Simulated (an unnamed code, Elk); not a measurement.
## unnamed-code LAPW against Elk on CaSi2

```
Ca Si
1.0
     3.85000    0.00000    0.00000
    -1.92500    3.33420    0.00000
     0.00000    0.00000    5.20000
Ca Si
1 2
Direct
  0.00000 0.00000 0.00000
  0.33333 0.66667 0.40000
  0.66667 0.33333 0.60000
```

Atom numbers follow the list: Ca1, Si2, Si3.

The conventional cell has a = 3.850 Å, b = 3.850 Å, c = 5.200 Å, α = 90.00°, β = 90.00°, γ = 120.00°. Around Ca (atom 1) lie 6 Si at 3.04 Å. Si (atom 2) has 3 Si at 2.45 Å as nearest neighbours.

The cell is COD entry 1536814, as deposited and not checked against the literature; nothing was relaxed.

Methods: DFT, PBE, all-electron LAPW, scalar-relativistic (unnamed code); DFT, PBE, all-electron APW+lo, Dirac cores, scalar-relativistic bands (Elk 11.2.3 with local patches).

For LAPW: a Γ-centred 11×11×7 k mesh, Fermi–Dirac smearing of 0.08 eV, basis error target 0.5 meV/atom, no spin polarisation. Elk uses a Γ-centred 10×10×7 k mesh, Fermi–Dirac smearing of 0.0816 eV, R·Kmax = 8 on the mean sphere radius, lmax = 10; local orbitals for empty d or f shells were added to the species files.

Levels are in eV from the Fermi level of each run, named by the unnamed code's filling and matched by band index.

Question: Give the gap or its absence and band levels at some symmetry points as each program finds them.

Answer: Gap: none: bands cross the Fermi level, a metal.
```csv
quantity,unnamed code,Elk,difference
"third level below zero at M (0.500, 0.000, 0.000)",-2.497,-2.491,+0.006
"highest filled level at M (0.500, 0.000, 0.000)",-0.158,-0.150,+0.008
"lowest empty level at M (0.500, 0.000, 0.000)",0.708,0.713,+0.005
"third level below zero at H (0.333, 0.333, 0.500)",-4.628,-4.622,+0.006
"highest filled level at H (0.333, 0.333, 0.500)",-2.805,-2.793,+0.012
"lowest empty level at H (0.333, 0.333, 0.500)",0.181,0.187,+0.006
"third level below zero at Γ (0.000, 0.000, 0.000)",-2.701,-2.691,+0.010
"highest filled level at Γ (0.000, 0.000, 0.000)",-1.140,-1.134,+0.006
"lowest empty level at Γ (0.000, 0.000, 0.000)",1.728,1.729,+0.001
```

Question: How closely do the listed levels (all under 8 eV) agree, and where least?

Answer: On average within 7 meV; the largest difference is 12 meV, for the highest filled level at H (0.333, 0.333, 0.500). Mesh, smearing or basis can differ between the runs, so the differences give a measure of numerical error and don't rank the programs.

Wall-clock with 3 atoms in the input: unnamed code, 20 s on one thread of AMD EPYC 9R14 (Zen 4). Time covers all that its run computed. The hosts were shared, and the unnamed code was a development build.
